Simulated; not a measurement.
A plane-wave DFT run (scalar-relativistic PAW potentials unless the input names others): input and command.

```yaml
crystal:
  lattice:
    - [0.0, 2.8717490992, 2.8717490992]
    - [2.8717490992, 0.0, 2.8717490992]
    - [2.8717490992, 2.8717490992, 0.0]
  atoms:
    - { symbol: Li, position: [0.25, 0.25, 0.25] }
    - { symbol: Li, position: [0.75, 0.75, 0.75] }
    - { symbol: S, position: [0.0, 0.0, 0.0] }
basis:
  ecutwfc: 420
kpoints:
  mp_grid: { grid: [8, 8, 8] }
hamiltonian:
  xc: pbe
scf:
  max_iter: 50
output:
  forces: true
  eigenvalues: true
  stress: true
```

```bash
dft run input.yaml --threads 1 --pin off --max-ram 1228MiB --backend cpu --events-out ev --progress --plain --runs-dir out
```

Task: Will this input run?

Result: The program refuses it, because of no occupation method (scf.occupations: {"method": "fixed"} → not typed). With the sound run's settings it is accepted.

Abridged log:
```
Error: YAML parse error: `scf.occupations.method` is required: fixed only where the cell keeps a band gap throughout the run, explicit beside scf.occupations.values (under evaluate: without them), else a smearing such as fermi_dirac (scf.occupations.width is optional; its entry in the input reference gives the default)
```